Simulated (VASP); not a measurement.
# AlP (F-43m) in VASP: notebook

The runs below take AlP through single point, with LDA, PBEsol, r2SCAN.

Program: VASP 6.6.1. These are calculated values, not measurements. Logs are shortened: lines on timing, memory, paths and dates and some standing lists are left out, and cuts for length are marked.

**Experimental background.**

From a printed reference work, data compilation, for a bulk crystal of AlP at 4.2 K: band gap 2.505 eV (indirect).

How close the calculation comes is told below.

## Step 1: The cell of the first run

Symmetry: F-43m, No. 216, cubic system. The conventional cell has a = 5.451 Å, b = 5.451 Å, c = 5.451 Å, α = 90.00°, β = 90.00°, γ = 90.00°. Al (site symmetry -43m) has 4 P at 2.36 Å within 3.1 Å. P (site symmetry -43m) has 4 Al at 2.36 Å within 3.1 Å.

## Step 2: Single point, LDA

INCAR

```
PREC = Accurate
ENCUT = 500
EDIFF = 1E-6
ISMEAR = 0
SIGMA = 0.01
LREAL = False
LASPH = True
NELM = 120
ALGO = Normal
ISIF = 2
LWAVE = False
LCHARG = False
NBANDS = 11
GGA_COMPAT = False
LUSENCCL = False
```

KPOINTS

```
regular mesh
0
Gamma
  6 6 6
```

POSCAR

```
AlP
1.0
    0.0000000000      2.7255000000      2.7255000000
    2.7255000000      0.0000000000      2.7255000000
    2.7255000000      2.7255000000      0.0000000000
Al P
1 1
Direct
    0.0000000000      0.0000000000      0.0000000000
    0.2500000000      0.2500000000      0.2500000000
```

Potentials or basis: VASP PAW LDA potentials, release 64 (Al, P).

Started as:

```
$ cat potpaw_LDA.64/Al/POTCAR potpaw_LDA.64/P/POTCAR > POTCAR
$ mpirun -np 1 vasp_std > vasp.out
```

OUTCAR:

```text
PREC = Accurate
   ENCUT = 500
   EDIFF = 1E-6
   ISMEAR = 0
   LREAL = False
   LASPH = True
   NELM = 120
   ISIF = 2

 ion  position               nearest neighbor table
   1  0.000  0.000  0.000-   2 2.36   2 2.36   2 2.36   2 2.36
   2  0.250  0.250  0.250-   1 2.36   1 2.36   1 2.36   1 2.36

  LATTYP: Found a face centered cubic cell.
 ALAT       =     5.4510000000

  Lattice vectors:

 A1 = (   0.0000000000,   2.7255000000,   2.7255000000)
 A2 = (   2.7255000000,   0.0000000000,   2.7255000000)
 A3 = (   2.7255000000,   2.7255000000,   0.0000000000)

Analysis of symmetry for initial positions (statically):
=====================================================================
 Subroutine PRICEL returns:
 Original cell was already a primitive cell.

 Routine SETGRP: Setting up the symmetry group for a
 face centered cubic supercell.

 Subroutine GETGRP returns: Found 24 space group operations
 (whereof 24 operations were pure point group operations)
 out of a pool of 48 trial point group operations.

The static configuration has the point symmetry T_d .

Analysis of symmetry for dynamics (positions and initial velocities):
=====================================================================
 Subroutine PRICEL returns:
 Original cell was already a primitive cell.

 Routine SETGRP: Setting up the symmetry group for a
 face centered cubic supercell.

 Subroutine GETGRP returns: Found 24 space group operations
 (whereof 24 operations were pure point group operations)
 out of a pool of 48 trial point group operations.

The dynamic configuration has the point symmetry T_d .

 Subroutine INISYM returns: Found 24 space group operations
 (whereof 24 operations are pure point group operations),
 and found     1 'primitive' translations

----------------------------------------------------------------------------------------

                                     Primitive cell

  volume of cell :      40.4919

  direct lattice vectors                    reciprocal lattice vectors
     0.000000000  2.725500000  2.725500000    -0.183452578  0.183452578  0.183452578
     2.725500000  0.000000000  2.725500000     0.183452578 -0.183452578  0.183452578
     2.725500000  2.725500000  0.000000000     0.183452578  0.183452578 -0.183452578

  length of vectors
     3.854439064  3.854439064  3.854439064     0.317749185  0.317749185  0.317749185

  position of ions in fractional coordinates (direct lattice)
     0.000000000  0.000000000  0.000000000
     0.250000000  0.250000000  0.250000000

  ion indices of the primitive-cell ions
   primitive index   ion index
                 1           1
                 2           2

----------------------------------------------------------------------------------------

 KPOINTS: regular mesh

Automatic generation of k-mesh.
 Grid dimensions read from file:
 generate k-points for:    6    6    6

 Generating k-lattice:

  Cartesian coordinates                     Fractional coordinates (reciprocal lattice)
    -0.030575430  0.030575430  0.030575430     0.166666667  0.000000000  0.000000000
     0.030575430 -0.030575430  0.030575430     0.000000000  0.166666667  0.000000000
     0.030575430  0.030575430 -0.030575430     0.000000000  0.000000000  0.166666667

  Length of vectors
     0.052958198  0.052958198  0.052958198

  Shift w.r.t. Gamma in fractional coordinates (k-lattice)
     0.000000000  0.000000000  0.000000000

 Subroutine IBZKPT returns following result:
 ===========================================

 Found     16 irreducible k-points:

 Following reciprocal coordinates:
            Coordinates               Weight
  0.000000  0.000000  0.000000      1.000000
  0.166667  0.000000  0.000000      8.000000
  0.333333  0.000000  0.000000      8.000000
  0.500000  0.000000  0.000000      4.000000
  0.166667  0.166667  0.000000      6.000000
  0.333333  0.166667  0.000000     24.000000
[... 8 lines left out ...]
 -0.333333  0.333333  0.166667     24.000000
 -0.333333  0.500000  0.166667     12.000000
   k-points           NKPTS =     16   k-points in BZ     NKDIM =     16   number of bands    NBANDS=     11
   number of dos      NEDOS =    301   number of ions     NIONS =      2
   total plane-waves  NPLWV =  21952
   dimension x,y,z NGX =    28 NGY =   28 NGZ =   28
   dimension x,y,z NGXF=    56 NGYF=   56 NGZF=   56
   ions per type =               1   1
   NGX,Y,Z   is equivalent  to a cutoff of  12.08, 12.08, 12.08 a.u.
   NGXF,Y,Z  is equivalent  to a cutoff of  24.15, 24.15, 24.15 a.u.
 SYSTEM =  unknown system
   PREC   = accura    normal or accurate (medium, high low for compatibility)
   ISTART =      0    job   : 0-new  1-cont  2-samecut
   ICHARG =      2    charge: 1-file 2-atom 10-const
   ISPIN  =      1    spin polarized calculation?
   LNONCOLLINEAR =      F non collinear calculations
   LSORBIT =      F    spin-orbit coupling
   LASPH  =      T    aspherical Exc in radial PAW
   ENCUT  =  500.0 eV  36.75 Ry    6.06 a.u.   7.03  7.03  7.03*2*pi/ulx,y,z
   NELM   =    120;   NELMIN=  2; NELMDL= -5     # of ELM steps
   EDIFF  = 0.1E-05   stopping-criterion for ELM
   LREAL  =      F    real-space projection
   EDIFFG = 0.1E-04   stopping-criterion for IOM
   NSW    =      0    number of steps for IOM
   IBRION =     -1    ionic relax: 0-MD 1-quasi-New 2-CG
   NFREE  =      0    steps in history (QN), initial steepest desc. (CG)
   ISIF   =      2    stress and relaxation
   ISYM   =      2    0-nonsym 1-usesym 2-fastsym
   POTIM  = 0.5000    time-step for ionic-motion
   TEBEG  =    0.0;   TEEND  =   0.0 temperature during run
   PSTRESS=    0.0 pullay stress
   NELECT =       8.0000    total number of electrons
   NUPDOWN=      -1.0000    fix difference up-down
   EMIN   =  10.00;   EMAX   =-10.00  energy-range for DOS
   EFERMI =   0.00;   METHOD = LEGACY
   ISMEAR =     0;   SIGMA  =   0.01  broadening in eV -4-tet -1-fermi 0-gaus
   EFERMI_NEDOS =   21; number of points for ismear=-14 and -15
   IALGO  =     38    algorithm
   IMIX   =      4    mixing-type and parameters
     AMIX     =   0.40;   BMIX     =  1.00
     AMIX_MAG =   1.60;   BMIX_MAG =  1.00
  volume/ion in A,a.u.               =      20.25       136.63
  Fermi-wavevector in a.u.,A,eV,Ry     =   0.953488  1.801831 12.369596  0.909140
  Thomas-Fermi vector in A             =   2.082148
   LORBIT       =      0    0 simple, 1 ext, 2 COOP (PROOUT), +10 PAW based schemes
   GGA     = CA    functional components
   LHFCALC =     F    Hartree Fock is set to
   AEXX    =    0.0000 exact exchange contribution
   IVDW    =     0    specifies the selected vdW correction
   LEPSILON=     F    determine dielectric tensor
   LRPA    =     F    only Hartree local field effects (RPA)
 non-spin polarized calculation
 Gauss-broadening in eV      SIGMA  =   0.01
  energy-cutoff  :      500.00
  volume of cell :       40.49
 maximum number of plane-waves:      1056
   NGX = 13   NGY = 13   NGZ = 13

 number of electron       8.0000000 magnetization

 Free energy of the ion-electron system (eV)
  ---------------------------------------------------
  ext. energy  EPLUGINS =         0.00000000
  ---------------------------------------------------
  free energy    TOTEN  =       -11.40286686 eV

  energy without entropy =      -11.40286686  energy(sigma->0) =      -11.40286686

 E-fermi :   4.5600     XC(G=0):  -9.4667

 val. band max:        4.5009444059   @ k =   0.0000   0.0000   0.0000
 cond. band min:       5.9287169263   @ k =   0.5000   0.5000   0.0000
 fundamental gap:      1.4277725204
 Fermi energy:         4.5600046568

 k-point     1 :       0.0000    0.0000    0.0000
  band No.  band energies     occupation
      1      -7.0338      2.00000
      2       4.5009      2.00000
      3       4.5009      2.00000
      4       4.5009      2.00000
      5       7.6600      0.00000
      6       8.9766      0.00000
      7       8.9766      0.00000
      8       8.9766      0.00000
      9      13.3163      0.00000
     10      13.3163      0.00000
     11      14.5137      0.00000

 k-point     2 :       0.1667    0.0000    0.0000
  band No.  band energies     occupation
      1      -6.7271      2.00000
      2       2.5957      2.00000
      3       4.2544      2.00000
      4       4.2544      2.00000
      5       8.0044      0.00000
      6       9.4140      0.00000
      7       9.4140      0.00000
      8      10.0543      0.00000
      9      12.6428      0.00000
     10      12.6428      0.00000
     11      15.1310      0.00000

 k-point     3 :       0.3333    0.0000    0.0000
  band No.  band energies     occupation
      1      -5.9251      2.00000
      2       0.1054      2.00000
      3       3.8796      2.00000
      4       3.8796      2.00000
      5       7.4239      0.00000
      6       9.4621      0.00000
      7       9.4621      0.00000
      8      12.2826      0.00000
      9      13.5711      0.00000
     10      13.5711      0.00000
     11      14.6208      0.00000

 k-point     4 :       0.5000    0.0000    0.0000
  band No.  band energies     occupation
      1      -5.3231      2.00000
      2      -1.1047      2.00000
      3       3.7292      2.00000
      4       3.7292      2.00000
      5       7.1832      0.00000
      6       9.2300      0.00000
      7       9.2300      0.00000
      8      12.5790      0.00000
      9      16.0197      0.00000
     10      16.0197      0.00000
     11      16.1262      0.00000
[... 127 lines left out ...]
 k-point    14 :       0.5000    0.3333    0.1667
  band No.  band energies     occupation
      1      -5.2884      2.00000
      2       0.0284      2.00000
      3       1.7745      2.00000
      4       2.8797      2.00000
      5       8.2452      0.00000
      6       9.2292      0.00000
      7       9.8984      0.00000
      8      12.6341      0.00000
      9      13.7758      0.00000
     10      15.8733      0.00000
     11      17.8172      0.00000

 k-point    15 :      -0.3333    0.3333    0.1667
  band No.  band energies     occupation
      1      -4.8147      2.00000
      2      -0.5507      2.00000
      3       1.3137      2.00000
      4       2.4796      2.00000
      5       8.4433      0.00000
      6       9.3616      0.00000
      7      11.3003      0.00000
      8      12.0581      0.00000
      9      13.2883      0.00000
     10      16.3272      0.00000
     11      17.3616      0.00000

 k-point    16 :      -0.3333    0.5000    0.1667
  band No.  band energies     occupation
      1      -4.6081      2.00000
      2      -0.5992      2.00000
      3       1.5374      2.00000
      4       1.7797      2.00000
      5       7.7000      0.00000
      6       8.7017      0.00000
      7      12.0519      0.00000
      8      12.4137      0.00000
      9      15.6052      0.00000
     10      16.4326      0.00000
     11      17.6463      0.00000

------------------------ aborting loop because EDIFF is reached ----------------------------------------

  FORCE on cell =-STRESS in cart. coord.  units (eV):
  Direction    XX          YY          ZZ          XY          YZ          ZX
  --------------------------------------------------------------------------------------
  -------------------------------------------------------------------------------------
  Total       -0.1885695     -0.1885695     -0.1885695      0.0000000      0.0000000     -0.0000000
  in kB       -7.4612818     -7.4612818     -7.4612818      0.0000000      0.0000000     -0.0000000
  external PRESSURE =      -7.4612818 kB  Pullay stress =       0.0000000 kB

 VOLUME and BASIS-vectors are now :
 -----------------------------------------------------------------------------
  energy-cutoff  :      500.00
  volume of cell :       40.49
      direct lattice vectors                 reciprocal lattice vectors
     0.000000000  2.725500000  2.725500000    -0.183452578  0.183452578  0.183452578
     2.725500000  0.000000000  2.725500000     0.183452578 -0.183452578  0.183452578
     2.725500000  2.725500000  0.000000000     0.183452578  0.183452578 -0.183452578

 POSITION                                       TOTAL-FORCE (eV/Angst)
 -----------------------------------------------------------------------------------
      0.00000      0.00000      0.00000        -0.000000     -0.000000     -0.000000
      1.36275      1.36275      1.36275         0.000000      0.000000      0.000000
 -----------------------------------------------------------------------------------
    total drift:                               -0.000000     -0.000000     -0.000000

  FREE ENERGIE OF THE ION-ELECTRON SYSTEM (eV)
  ---------------------------------------------------
  free  energy   TOTEN  =       -11.4028668647 eV

  energy  without entropy=      -11.4028668647  energy(sigma->0) =      -11.40286686
```

It took 19 s on 1 × NVIDIA H100 80GB with 1 thread of AMD EPYC 7R13 (Zen 3), shared host; peak memory 1.2 GiB.

What came out:

```
Free energy            : -11.4029 eV
Pressure               : -0.7 GPa
Band gap on the k mesh : 1.43 eV (least direct gap 3.16 eV)
```

(Part 1 of 2 ends here.)
